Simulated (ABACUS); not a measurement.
# ErP (Fm-3m) in ABACUS: notebook

The runs below take ErP through equation of state, with PBE.

Program: ABACUS 3.10.1. These are calculated values, not measurements. Logs are shortened: lines on timing, memory, paths and dates and some standing lists are left out, and cuts for length are marked.

### Step 1. Starting point

Symmetry: Fm-3m, No. 225, cubic system. Conventional cell: a = 5.602 Å, b = 5.602 Å, c = 5.602 Å, α = 90.00°, β = 90.00°, γ = 90.00°. Er (site symmetry m-3m) has 6 P at 2.80 Å as nearest neighbours. P (site symmetry m-3m) has 6 Er at 2.80 Å as nearest neighbours.

The cell is a database's computed one.

### Step 2. Equation of state, PBE, collinear spin, ferromagnetic start, 20.66 Å³/atom (volume scaled by 0.94)

INPUT reads:

```
INPUT_PARAMETERS
suffix              ErP
calculation         scf
basis_type          pw
pseudo_dir          ./
symmetry            1
dft_functional      pbe
ecutwfc             57
pseudo_rcut         10
nspin               2
nbands              12
ks_solver           dav
smearing_method     fd
smearing_sigma      0.00367493
scf_thr             1e-08
scf_nmax            100
mixing_type         broyden
mixing_beta         0.4
cal_force           1
cal_stress          1
kpar                4
```

STRU reads:

```
ATOMIC_SPECIES
Er 167.2590 Er.upf
P 30.9738 P.upf

LATTICE_CONSTANT
1.8897261246

LATTICE_VECTORS
0.0000000000 2.7438499977 2.7438499977
2.7438499977 0.0000000000 2.7438499977
2.7438499977 2.7438499977 0.0000000000

ATOMIC_POSITIONS
Direct

Er
0.0
1
0.0000000000 0.0000000000 0.0000000000 1 1 1 mag 0

P
0.0
1
0.5000000000 0.5000000000 0.5000000000 1 1 1 mag 0
```

KPT reads:

```
K_POINTS
0
Gamma
8 8 8 0 0 0
```

Potentials or basis: PseudoDojo NC SR 0.4.1 PBE standard, lanthanides 3+ (f in core), plane waves.

Run with:

```sh
$ OMP_NUM_THREADS=1 mpirun -np 4 abacus > log
```

running log:

```text
ABACUS v3.10.1

               Atomic-orbital Based Ab-initio Computation at UStc

 ------------------------------------------------------------------------------------

 READING GENERAL INFORMATION
                           global_out_dir = OUT.ErP/
                           global_in_card = INPUT
                               pseudo_dir = ./
                              orbital_dir =
                                    DSIZE = 4
                                    GSIZE = 1

 READING UNITCELL INFORMATION
                                    ntype = 2
                  lattice constant (Bohr) = 1.88973
              lattice constant (Angstrom) = 1

 READING ATOM TYPE 1
                               atom label = Er
                      L=0, number of zeta = 1
                      L=1, number of zeta = 1
                      L=2, number of zeta = 1
             number of atom for this type = 1
               magnetization of element 1 = 0

 READING ATOM TYPE 2
                               atom label = P
                      L=0, number of zeta = 1
                      L=1, number of zeta = 1
                      L=2, number of zeta = 1
             number of atom for this type = 1
               magnetization of element 2 = 0
          Autoset magnetism for this atom = 1
          Autoset magnetism for this atom = 1

                        TOTAL ATOM NUMBER = 2
DIRECT COORDINATES
    atom                   x                   y                   z     mag                  vx                  vy                  vz
taud_Er1            0.0000000000        0.0000000000        0.0000000000  1.0000        0.0000000000        0.0000000000        0.0000000000
taud_P1            0.5000000000        0.5000000000        0.5000000000  1.0000        0.0000000000        0.0000000000        0.0000000000

                          Volume (Bohr^3) = 278.81
                             Volume (A^3) = 41.3153

 Lattice vectors: (Cartesian coordinate: in unit of a_0)
                   +0            +2.74385            +2.74385
             +2.74385                  +0            +2.74385
             +2.74385            +2.74385                  +0
 Reciprocal vectors: (Cartesian coordinate: in unit of 2 pi/a_0)
            -0.182226           +0.182226           +0.182226
            +0.182226           -0.182226           +0.182226
            +0.182226           +0.182226           -0.182226
 The esolver type has been set to : ksdft_pw

                PAO radial cut off (Bohr) = 10

 Read in pseudopotential file is Er.upf
                     pseudopotential type = NC
          exchange-correlation functional = PBE
                 nonlocal core correction = 1
                        valence electrons = 11
                                     lmax = 3
                           number of zeta = 4
                     number of projectors = 7
                           L of projector = 0
                           L of projector = 0
                           L of projector = 1
                           L of projector = 1
                           L of projector = 2
                           L of projector = 2
                           L of projector = 3
                PAO radial cut off (Bohr) = 10

 Read in pseudopotential file is P.upf
                     pseudopotential type = NC
          exchange-correlation functional = PBE
                 nonlocal core correction = 1
                        valence electrons = 5
                                     lmax = 2
                           number of zeta = 2
                     number of projectors = 6
                           L of projector = 0
                           L of projector = 0
                           L of projector = 1
                           L of projector = 1
                           L of projector = 2
                           L of projector = 2
     initial pseudo atomic orbital number = 14
 The readin total magnetization is 2

 SETUP THE ELECTRONS NUMBER
            electron number of element Er = 11
      total electron number of element Er = 11
             electron number of element P = 5
       total electron number of element P = 5
            AUTOSET number of electrons:  = 16
                           occupied bands = 8
                                   NBANDS = 12
                                   NLOCAL = 18

 SETUP THE PLANE WAVE BASIS
 energy cutoff for charge/potential (unit:Ry) = 228
            fft grid for charge/potential = [ 36, 36, 36 ]
                        fft grid division = [ 1, 1, 1 ]
        big fft grid for charge/potential = [ 36, 36, 36 ]
                                     nbxx = 46656
                                     nrxx = 46656

 SETUP PLANE WAVES FOR CHARGE/POTENTIAL
                    number of plane waves = 16361
                         number of sticks = 847

 PARALLEL PW FOR CHARGE/POTENTIAL
[... 82 lines left out ...]
                          nkstot(nspin=2) = 58

[... K-POINTS CARTESIAN COORDINATES: 16 rows ...]

[... K-POINTS DIRECT COORDINATES: 16 rows ...]

 SETUP PLANE WAVES FOR WAVE FUNCTIONS
     energy cutoff for wavefunc (unit:Ry) = 57
              fft grid for wave functions = [ 36, 36, 36 ]
                    number of plane waves = 2445
                         number of sticks = 241

 PARALLEL PW FOR WAVE FUNCTIONS
     PROC   COLUMNS(POT)             PW
        1            241           2445
 --------------- sum -------------------
        1            241           2445

 SETUP NONLOCAL PSEUDOPOTENTIALS IN PLANE WAVE BASIS
 Er non-local projectors:
 projector 1 L=0
 projector 2 L=0
 projector 3 L=1
 projector 4 L=1
 projector 5 L=2
 projector 6 L=2
 projector 7 L=3
 P non-local projectors:
 projector 1 L=0
 projector 2 L=0
 projector 3 L=1
 projector 4 L=1
 projector 5 L=2
 projector 6 L=2
      TOTAL NUMBER OF NONLOCAL PROJECTORS = 43

 Init Non-Local PseudoPotential table :
 Init Non-Local-Pseudopotential done.

                                     npwx = 2085

 Make real space PAO into reciprocal space.
       max mesh points in Pseudopotential = 1001
     dq(describe PAO in reciprocal space) = 0.01
                                    max q = 910

 number of pseudo atomic orbitals for Er is 4
WARNING: norm of atomic wavefunction # 3 of atomic type Er is 0.999194, renormalized
WARNING: norm of atomic wavefunction # 4 of atomic type Er is 0.999424, renormalized

 number of pseudo atomic orbitals for P is 2
WARNING: norm of atomic wavefunction # 2 of atomic type P is 0.999977, renormalized

 -------------------------------------------
 SELF-CONSISTENT
 -------------------------------------------
                                 init_chg = atomic

 PW ALGORITHM --------------- ION=   1  ELEC=   1--------------------------------
 Notice: Threshold on eigenvalues was too large.
 hsover_error=0.16 > DRHO=0.0994705
 Origin diag ethr = 0.01
 New diag ethr = 0.00062169
          total magnetism (Bohr mag/cell) = 0.0312946
       absolute magnetism (Bohr mag/cell) = 0.129876
                        nelec for spin up = 8.01565
                      nelec for spin down = 7.98435

 Density error is 0.101324280328
                          Error Threshold = 0.00062169048221
----------------------------------------------------------
     Energy           Rydberg                 eV
----------------------------------------------------------
 E_KohnSham     -104.3568114267      -1419.8472605147
 E_Harris       -104.8693326040      -1426.8204688711
 E_Fermi        0.7669562288         10.4349748287
----------------------------------------------------------
[... 119 lines left out ...]
 Density error is 9.1363494465e-10
                          Error Threshold = 1.24419953645e-10
----------------------------------------------------------
     Energy           Rydberg                 eV
----------------------------------------------------------
 E_KohnSham     -104.3748117346      -1420.0921672680
 E_KS(sigma->0) -104.3747436051      -1420.0912403183
 E_Harris       -104.3748610473      -1420.0928382016
 E_band         -7.7560843484        -105.5269413063
 E_one_elec     -14.0647306903       -191.3604782240
 E_Hartree      13.1415600788        178.8000976813
 E_xc           -27.3433611720       -372.0255144109
 E_Ewald        -76.1081436921       -1035.5044184149
 E_entropy(-TS) -0.0001362590        -0.0018538995
 E_descf        0.0000000000         0.0000000000
 E_exx          0.0000000000         0.0000000000
 E_Fermi        0.7758708479         10.5562644438
----------------------------------------------------------

 charge density convergence is achieved
 final etot is -1420.0921673 eV
 EFERMI = 10.556264444 eV

 STATE ENERGY(eV) AND OCCUPATIONS    NSPIN == 2
SPIN UP :
 1/8 kpoint (Cartesian) = 0.0000 0.0000 0.0000 (2085 pws)
       1       -39.3228     0.00195312
       2       -13.1230     0.00195312
       3       -13.1230     0.00195312
       4       -13.1230     0.00195312
       5      -0.314717     0.00195312
       6        11.2109    4.02323e-09
       7        12.2103    8.39774e-18
       8        12.2103    8.39774e-18
       9        12.2103    8.39774e-18
      10        13.0833    2.19435e-25
      11        13.0833    2.19435e-25
      12        15.5775    4.75168e-47
[... 57 lines left out ...]
 6/8 kpoint (Cartesian) = 0.0000 0.0000 0.045556 (2029 pws)
       1       -39.3204      0.0117188
       2       -13.1673      0.0117188
       3       -13.1378      0.0117188
       4       -13.1378      0.0117188
       5     -0.0128131      0.0117188
       6        9.28878      0.0117187
       7        10.5533     0.00603221
       8        10.5533     0.00603221
       9        11.7376    6.42791e-13
      10        13.2500    4.69559e-26
      11        13.4366    1.12320e-27
      12        13.4366    1.12320e-27

[... levels at 10 further k points ...]

------------------------------------------------------------------------------------------
 TOTAL-FORCE (eV/Angstrom)
------------------------------------------------------------------------------------------
                       Er1         0.0000000000         0.0000000000         0.0000000000
                        P1         0.0000000000         0.0000000000         0.0000000000
------------------------------------------------------------------------------------------

----------------------------------------------------------------
 TOTAL-STRESS (KBAR)
----------------------------------------------------------------
        58.1058638925         0.0000000000        -0.0000000000
        -0.0000000000        58.1058638925         0.0000000000
        -0.0000000000         0.0000000000        58.1058638925
----------------------------------------------------------------
 TOTAL-PRESSURE: 58.105864 KBAR

 --------------------------------------------
 !FINAL_ETOT_IS -1420.0921672680144638 eV
 --------------------------------------------
```

It took 3.9 s on 4 MPI ranks of AMD EPYC 9R45 (Zen 5), shared host; peak memory 0.32 GiB.

Results:

```
Free energy            : -1420.0922 eV
Band gap on the k mesh : none (metal or under the smearing width)
Net moment             : 0.00 μB per cell
Absolute moment        : 0.00 μB per cell
```

Caveat: the local potential of these files has a noisy tail that shifts the pressure, which isn't listed; the magnetic or orbital state may not be the lowest; all typed moments are zero, and the program then starts from 1 μB on every atom; the noisy tail tilts energy against volume too; spin-orbit coupling is left out, which moves the levels of the heavy elements; the 4f electrons are frozen in the core as for a trivalent ion, so they carry no moment and show no levels.

[end of part 1 of 2]
